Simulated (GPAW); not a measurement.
Wanted: an ASE script for a GPAW 26.7.0 run.

- Task: single point
- Functional: PBEsol
- Potentials or basis: PAW data sets generated in the run's folder for this functional
- Cutoff: 600 eV
- Basis: pw
- k mesh: 7 × 7 × 5
- Occupations: fermi-dirac, width 0.05 eV
- Spin: no spin polarisation
- Maxiter: 150

Crystal: Al3Pd2.

```
Pd Al
1.0
     4.21215    0.00000    0.00000
    -2.10608    3.64783    0.00000
     0.00000    0.00000    5.17238
Pd Al
2 3
Direct
  0.66667 0.33333 0.84313
  0.33333 0.66667 0.15687
  0.66667 0.33333 0.35507
  0.33333 0.66667 0.64493
  0.00000 0.00000 0.00000
```

The cell comes from a database or a generator and needn't be the stable form of this composition.

These files were run (other wordings do the same):

run.py

```python
from ase import Atoms
from ase.dft.bandgap import bandgap
from ase.io import write
from ase.units import GPa
from gpaw import GPAW, PW, setup_paths

setup_paths.insert(0, '.')

atoms = Atoms(['Pd', 'Pd', 'Al', 'Al', 'Al'],
              cell=[[4.2121535368, 0.0, 0.0],
                    [-2.1060767684, 3.6478319675, 0.0],
                    [0.0, 0.0, 5.17238445]],
              scaled_positions=[[0.6666666667, 0.3333333333, 0.8431275],
                                [0.3333333333, 0.6666666667, 0.1568725],
                                [0.6666666667, 0.3333333333, 0.35507108],
                                [0.3333333333, 0.6666666667, 0.64492892],
                                [0.0, 0.0, 0.0]],
              pbc=True)

calc = GPAW(mode=PW(600),
            xc='PBEsol',
            kpts={'size': (7, 7, 5), 'gamma': True},
            occupations={'name': 'fermi-dirac', 'width': 0.05},
            nbands=38,
            convergence={'density': 1e-05, 'energy': 1e-05},
            maxiter=150,
            txt='gpaw.txt')
atoms.calc = calc
energy = atoms.get_potential_energy()
forces = atoms.get_forces()
stress = atoms.get_stress()
calc.write('gs.gpw')
write('result.traj', atoms)
print(f'Energy: {energy:.6f} eV')
print('Forces (eV/A):')
print(forces.round(4))
print('Stress (GPa):', (stress / GPa).round(3))
print('Fermi level:', round(calc.get_fermi_level(), 4), 'eV')
print(f'Gap: {bandgap(calc)[0]:.4f} eV, direct: {bandgap(calc, direct=True)[0]:.4f} eV')
```

Potentials or basis: PAW data sets generated in the run's folder for this functional, pw.

Run with:

```console
$ gpaw-setup -f PBEsol Al Pd
$ OMP_NUM_THREADS=1 python run.py
```

It gave:

* Pressure: -0.7 GPa
* Largest force: 0.025 eV/Å
* Band gap on the k mesh: none (metal or under the smearing width)

Wall time 74 s on 1 thread of Arm Neoverse V1, with other jobs on the host, peak memory 0.22 GiB.
